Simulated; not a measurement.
The system is Cr.

```xyz
2
Lattice="2.7140 0.0000 0.0000 -1.3570 2.3504 0.0000 0.0000 0.0000 4.4100" Properties=species:S:1:pos:R:3 pbc="T T T"
Cr    1.3570    0.7835    3.3075
Cr    0.0000    1.5669    1.1025
```

This isn't the form of Cr at room conditions, which is bcc.

Base run:

```yaml
Program: an electronic-structure code
Functional: PBE
Potentials_or_basis: built-in PAW
Cutoff: "420 eV (not typed: the program's choice for these potentials)"
k_mesh: 9 × 9 × 5
Occupations: fermi-dirac, width 0.05 eV
Spin: collinear spin, ferromagnetic start
Starting_moments: "[0.75, 0.75] μB"
Fixed_moment: 1.5 μB
```

Its results: pressure -25.9 GPa; site moments Cr +0.69 μB.

Q: After a change of settings the same cell gave: pressure 105.7 GPa; site moments Cr +4.86 μB. Which change was it?
A. fixed moment from 1.5 μB to 4.5 μB; moments at the start from [0.75, 0.75] to [2.25, 2.25]
B. fixed moment from 1.5 μB to 3 μB; moments at the start from [0.75, 0.75] to [1.5, 1.5]
C. fixed moment from 1.5 μB to 12 μB; moments at the start from [0.75, 0.75] to [6.0, 6.0]
D. fixed moment from 1.5 μB to 9 μB; moments at the start from [0.75, 0.75] to [4.5, 4.5]

A: C.

Caveats: the total moment is fixed, so each spin has its own Fermi level; the thresholds are loose for stress; the pressure on the cell as given is tens of GPa (some runs).

Cost: 7 timed runs behind this (PBE single point; inputs of 2 atoms) took 1.2 to 1.7 s of wall time each (median 1.2 s), on 2 threads of Arm Neoverse V2. Launch command: `dft run input.yaml --threads 2 --pin off --max-ram 5632MiB --backend cpu --events-out ev --progress --plain --runs-dir out`. The hosts were shared, and the program was a development build.
